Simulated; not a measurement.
Input and command of a calculation (plane waves; scalar-relativistic PAW potentials unless the input names others):

```yaml
crystal:
  lattice:
    - [3.151137023, -2.307e-07, 0.0006074962]
    - [-2.662e-07, 3.6353696363, 0.0004170557]
    - [0.0015140284, 0.0009009784, 7.8485011671]
  atoms:
    - { symbol: Al, position: [-0.0001433182, 0.4999635993, 0.1057252564] }
    - { symbol: Al, position: [0.5001211459, 5.70133e-05, 0.8942813653] }
    - { symbol: Cl, position: [0.4996842312, 0.4997613224, 0.3195994477] }
    - { symbol: Cl, position: [0.000310356, 0.0001932435, 0.6803895295] }
    - { symbol: O, position: [0.5000744075, 0.500042725, 0.9499548393] }
    - { symbol: O, position: [-4.68223e-05, -1.79036e-05, 0.0500495619] }
basis:
  ecutwfc: 420
  ecutrho_ratio: 1
kpoints:
  mp_grid: { grid: [8, 6, 4] }
hamiltonian:
  xc: pbe
  dispersion: d3bj
scf:
  occupations: { method: gaussian, width: 0.05 }
  max_iter: 100
output:
  forces: true
  eigenvalues: true
  stress: true
```

```bash
dft run input.yaml --threads 1 --pin off --max-ram 2560MiB --backend cpu --events-out ev --progress --plain --runs-dir out
```

Abridged log:
```
Basis set: ecut = 420 eV, 1733 PW (Γ), exchange–correlation on 32×40×80 points (8 copies of the dense FFT grid, shifted against one another)
Bands: 22, of which v1, the nominal top of the filled ones, is band 16 counted from 1 (15 counted from 0)
Symmetry: 1 space group operations
k-points: 100 of 192 (time reversal used)
SCF iter   1: F=—  HF=-4379.847412 eV  |F-HF|=—  |Δ(HF+E_count)|=         —  Δρ=4.49e-3  dr2=1.01e-2  ethr=1.77e-3  ⟨swp⟩=6.8  Hψ=12675  notcnv=0
SCF iter   2: F=—  HF=-4379.848676 eV  |F-HF|=—  |Δ(HF+E_count)|=   1.26e-3  Δρ=2.15e-3  dr2=2.25e-3  ethr=3.16e-5  ⟨swp⟩=2.0  Hψ=5015  notcnv=0  defer=163
SCF iter   3: F=—  HF=-4379.848827 eV  |F-HF|=—  |Δ(HF+E_count)|=   1.51e-4  Δρ=9.84e-4  dr2=2.41e-4  ethr=7.02e-6  ⟨swp⟩=2.0  Hψ=3447  notcnv=0  defer=67
automatic band count: iteration 3 solves 21 bands in place of 22: the levels show a gap, and the empty bands left out lie too high to hold charge; the band table lists the bands solved (type scf.n_extra_bands for more)
SCF iter   4: F=—  HF=-4379.849433 eV  |F-HF|=—  |Δ(HF+E_count)|=   6.07e-4  Δρ=3.39e-4  dr2=1.19e-4  ethr=7.53e-7  ⟨swp⟩=2.0  Hψ=3629  notcnv=0  defer=67
SCF iter   5: F=—  HF=-4379.849454 eV  |F-HF|=—  |Δ(HF+E_count)|=   2.03e-5  Δρ=1.11e-4  dr2=2.73e-6  ethr=3.72e-7  ⟨swp⟩=2.5  Hψ=3160  notcnv=0  defer=67
SCF iter   6: F=—  HF=-4379.844828 eV  |F-HF|=—  |Δ(HF+E_count)|=   4.63e-3  Δρ=6.52e-5  dr2=1.30e-6  ethr=8.52e-9  ⟨swp⟩=3.0  Hψ=5027  notcnv=0  defer=67
SCF iter   7: F=—  HF=-4379.844830 eV  |F-HF|=—  |Δ(HF+E_count)|=   1.70e-6  Δρ=3.68e-5  dr2=3.20e-7  ethr=4.06e-9  ⟨swp⟩=2.7  Hψ=3525  notcnv=0  defer=67
SCF iter   8: F=-4379.844831 eV  HF=-4379.844831 eV  |F-HF|=9.48e-9  |Δ(HF+E_count)|=   1.06e-6  Δρ=6.95e-6  dr2=3.62e-8  ethr=3.13e-10  ⟨swp⟩=8.8  Hψ=10494  notcnv=0
SCF 1 converged in 8 iterations: F = -4379.844831 eV  dr2 = 3.62e-8
SCF converged after 8 iterations
Free energy (F): -4379.844831 eV
Harris-Foulkes:  -4379.844831 eV  (|F-HF|=9.48e-9)
Internal energy: -4379.844831 eV  (E = F + TS)
E sigma→0 (E₀):  -4379.844831 eV
Fermi energy:    6.601113 eV
  E_disp       = -1.260731  (pairwise vdW)
--- Forces (eV/Å), atoms counted from 1 ---
  atom   1  Al     0.00116087    -0.00063791    -0.01414890
  atom   2  Al    -0.00044463     0.00065778     0.01301956
  atom   3  Cl     0.00035622     0.00118808    -0.04674723
  atom   4  Cl    -0.00039628    -0.00068269     0.04809282
  atom   5  O     -0.00101732    -0.00115980     0.09513441
  atom   6  O      0.00037452     0.00064342    -0.09535398
--- Stress (GPa, compression-positive) ---
        0.149011       0.000042      -0.003633
        0.000042      -0.012653      -0.001604
       -0.003633      -0.001604       0.221859
  P = ⅓ Tr σ = 0.1194 GPa (1.194 kbar)
```

**Question.** What should be changed?

**Answer.** The fault is a density cutoff too low for products of the waves, which reach up to 4 times the waves' cutoff (basis.ecutrho_ratio: not typed → 1, the first being the value of the sound run). Setting it back cures it. The log, from which this was withheld above, says: «Warning: basis.ecutrho_ratio = 1 (ecutrho = 420 eV) is below the records' recommended 1680 eV» «settings of this run that can trade accuracy for cost: basis.ecutrho_ratio < 4. Do not mix this run's numbers with those of runs without the same settings; the input reference describes each key» The run converged all the same, with an energy at zero smearing 113 meV/atom below the reference's, pressure 0.12 GPa, largest force 0.095 eV/Å, gap on the mesh 5.77 eV, so convergence alone doesn't show that an input is right. A reference run on usual settings, whose relaxation ended at this geometry, converged, and the end of its own relaxation has pressure 0.03 GPa, largest force 0.009 eV/Å, gap on the mesh 5.76 eV.

Time: 15 s on 1 thread of Arm Neoverse V1, on a shared host, peak memory 0.38 GiB.